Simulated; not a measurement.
KFeF₃ (Pm-3m): one cell, several electronic states

Level of theory: PBEsol+U, U = 4.0 eV, J = 0.5 eV (Liechtenstein form) on Fe d, fully localised double counting, scalar-relativistic datasets, 420 eV, PAW set soft_2 (made for PBE), 5×5×5 mesh, Gaussian smearing of 0.05 eV; plane-wave PAW code unnamed.

```
K Fe F
1.0
     4.11980    0.00000    0.00000
     0.00000    4.11980    0.00000
     0.00000    0.00000    4.11980
K Fe F
1 1 3
Direct
  0.50000 0.50000 0.50000
  0.00000 0.00000 0.00000
  0.50000 0.00000 0.00000
  0.00000 0.50000 0.00000
  0.00000 0.00000 0.50000
```

The structure is that of a cell as deposited in COD, unrelaxed.

Cell and atoms stay fixed, and the cell was started in 11 ways, without spin–orbit coupling. The starts were built for 6 d electrons on Fe, a formal count that the converged states needn't keep. Starting moments of the plain starts: Fe2 4.00 μB (atoms counted from 1).

Energies count from the lowest free state found; constrained states (a lock kept on the moments, or spin off) can lie above or below free ones. A natural orbital (eigenvector of a shell's occupation matrix) is counted as filled above 0.75 (0.9 in a metal) and as partly filled from 0.35 up to that; ↑ and ↓ are the spin channels.

```tsv
state	reached from	ΔE (meV/atom)	gap (eV)	P (GPa)	cell spin moment (μB)	site spin moments (μB)	shell filling	Hubbard energy (eV/cell)	flags
1	ferromagnetic start, free, default search	0.0	2.20	0.3	4.00	Fe 3.45; F 0.06, 0.05	Fe 5↑ 1↓, 6.22 e	0.42	–
2	ferromagnetic start, free, natural orbitals of the symmetric run filled by rank	2.4	2.40	0.4	4.00	Fe 3.45; F 0.05, 0.07	Fe 5↑ 1↓, 6.22 e	0.41	–
3	site moments held at Fe2 3.28 μB (constrained)	36.1	0.15	–	4.00	Fe 3.28; F 0.09, 0.11	Fe 5↑ 1↓, 6.29 e	0.52	–
4	total moment locked, 3.60 μB per cell (constrained)	122.6	metal	-1.3	3.60	Fe 3.16; F 0.07	Fe 4↑(+1 partly) 1↓, 6.29 e	0.85	–
5	ferromagnetic start, free, symmetry kept, no search; total moment held at first, then free, 2.00 μB per cell	177.5	metal	-1.2	4.00	Fe 3.45; F 0.08	Fe 5↑ 0↓(+3 partly), 6.26 e	1.48	–
6	site moments held at Fe2 2.76 μB (constrained)	234.2	metal	–	3.34	Fe 2.76; F 0.11	Fe 4↑(+1 partly) 1↓, 6.37 e	1.24	occupations loosely converged
7	total moment locked at zero, no site moments, 0.00 μB per cell (constrained)	403.8	2.43	-9.0	0.00	under 0.05	Fe 3↑ 3↓, 6.44 e	0.72	–
8	no spin polarisation	403.8	2.43	-9.0	0.00	under 0.05	Fe 3 filled in each spin, 6.44 e	0.72	–
9	total moment locked, 2.00 μB per cell (constrained)	547.2	metal	-7.2	2.00	Fe 1.84	Fe 3↑(+2 partly) 0↓(+3 partly), 6.49 e	2.19	–
10	total moment locked, 1.00 μB per cell (constrained)	552.4	metal	-8.8	1.00	Fe 0.93	Fe 3↑(+2 partly) 0↓(+3 partly), 6.49 e	1.78	–
```

The lowest free state (state 1) has 6 d electrons in filled orbitals, 4 of them unpaired, the high-spin filling, a gap of 2.20 eV and a whole-number cell moment of 4 μB, as a collinear insulator must have. Its natural occupations are Fe2 spin up: 1.00 1.00 1.00 1.00 1.00; Fe2 spin down: 0.03 0.03 0.08 0.09 0.99. Since all bands are wholly filled or empty, the fractional occupations (0.09) come from mixing of the shell with the neighbours' orbitals (covalency), not from partly filled bands.

State 2 lies 2.4 meV/atom higher, or 0.012 eV per cell. It has 6 d electrons in filled orbitals, 4 of them unpaired, the high-spin filling, a gap of 2.40 eV and a whole-number cell moment of 4 μB, as a collinear insulator must have; natural occupations Fe2 spin up: 1.00 1.00 1.00 1.00 1.00; Fe2 spin down: 0.03 0.03 0.07 0.09 0.99. Both fill the same number of orbitals in each spin, so they differ in which orbitals are filled. The Hubbard term of the energy is 0.42 eV per cell in state 1 and 0.41 eV in state 2. Of the difference of 0.012 eV per cell, the Hubbard term gives -0.005 eV and all other terms 0.017 eV, so the Hubbard term itself makes little of it, though U shapes both states. The other terms are taken on each state's own density, so they aren't the result of a run without U.

State 5 lies 177.5 meV/atom higher, or 0.89 eV per cell. It has no gap on the mesh (a metal), yet a whole-number cell moment of 4 μB, as a half-metal would have; natural occupations Fe2 spin up: 1.00 1.00 1.00 1.00 1.00; Fe2 spin down: 0.08 0.08 0.37 0.37 0.37. State 5 spreads its shell electrons over partly filled bands where state 1 fills whole orbitals. Its Hubbard energy is 1.48 eV per cell, against 0.42 eV in state 1. Of the difference of 0.89 eV per cell, the Hubbard term gives 1.07 eV and all other terms -0.18 eV, so the Hubbard term alone decides the order: the other terms favour state 5.

The run from atoms that was held to its symmetry (48 operations, no search for lower states) ended 177.5 meV/atom above the lowest state, which was reached only by runs with 8 or fewer. The lowest state breaks the full symmetry: on Fe2, 3 orbitals that the symmetry makes equivalent hold 0.37 electrons each in one spin of the symmetric run, while the lowest state puts 0.99, 0.03, 0.03 there.

With one Fe ion in the cell, Fe moments can't oppose each other.

A still lower state can't be excluded. For metallic states the mesh is coarse, so energy differences carry some meV/atom. U wasn't fitted or computed for this material, so the results show what this U gives and needn't match the real solid. Stress under a held lock on site moments or directions isn't converged. Gaps are Kohn–Sham gaps over the k-mesh alone and may be smaller between its points. Site moments are integrated in small spheres and here fall short of the shell's N↑ − N↓.

Timing: 11 timed runs behind this (inputs of 5 atoms) needed 0.8 to 14 s of wall time each (median 1.4 s), on 4 threads of Intel Xeon 6975P-C (Granite Rapids). Launch command: `dft run input.yaml --threads 4 --pin off --max-ram 6144MiB --backend cpu --events-out ev --progress --plain --runs-dir out`. The hosts were shared, so the times are rough. The program was a development build.
